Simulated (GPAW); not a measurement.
SiC (Moissanite 3C):

```xyz
2
Lattice="3.0816 0.0000 0.0000 1.5408 2.6687 0.0000 1.5408 0.8896 2.5161" Properties=species:S:1:pos:R:3 pbc="T T T"
Si    0.0000    0.0000    0.0000
C     4.6224    2.6687    1.8871
```

Base run:

```yaml
Program: GPAW 26.7.0
Functional: BLYP
Potentials_or_basis: PAW data sets generated in the run's folder for this functional
Cutoff: 800 eV
Basis: pw
k_mesh: 10 × 10 × 10
Occupations: fermi-dirac, width 0.05 eV
Spin: no spin polarisation
```

Its results: band gap on the k mesh 1.70 eV, indirect (least direct gap 4.82 eV); pressure 8.7 GPa.

Q: The run is repeated on the same cell with these changes: functional from BLYP to PBEsol; occupations from fermi-dirac, width 0.05 eV to gaussian, width 0.1 eV. What comes out?

A: Band gap on the k mesh 1.24 eV, indirect (least direct gap 4.45 eV); pressure 1.0 GPa.

Not every run made on this cell is shown here.

Wall times with 2 atoms in the input: PBEsol single point, 15 s on one thread of Arm Neoverse V1; BLYP band structure, 39 s on one thread of Arm Neoverse N1. The times give a sense of scale, and aren't a controlled comparison. The hosts were shared, so the times are rough.
